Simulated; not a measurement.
The system is AlAs.

```
CELL_PARAMETERS angstrom
0.00000 2.83040 2.83040
2.83040 0.00000 2.83040
2.83040 2.83040 0.00000
ATOMIC_POSITIONS crystal
As 0.75000 0.75000 0.75000
Al 0.00000 0.00000 0.00000
```

Program: an electronic-structure code. Alike in all runs: cell as given; basis error allowed 0.001 eV/atom.

Question: Order these runs on this cell by their pressure, lowest first.
A. level PBEsol; potentials or basis all-electron LAPW, scalar-relativistic; spin off; k mesh 8 × 8 × 8; cutoff (eV) 258; smearing fermi-dirac 0.05 eV
B. level LDA; potentials or basis all-electron LAPW, relativistic spinors; spin SOC, no magnetisation; k mesh 6 × 6 × 6; cutoff (eV) 258; smearing fermi-dirac 0.05 eV
C. level RPBE; potentials or basis all-electron LAPW, scalar-relativistic; spin off; k mesh 8 × 8 × 8; cutoff (eV) 257; smearing gaussian 0.05 eV

Answer: B (-1.2 GPa), A (0.5 GPa), C (4.2 GPa).

Runs at the PBE level aren't shown here.

Run times: 3 timed runs behind this (inputs of 2 atoms) took 18 s to 1.7 min of wall time each, on one thread of Intel Xeon at 2.5 GHz (Skylake/Cascade Lake). The hosts were shared, so the times are rough. The program was a development build.
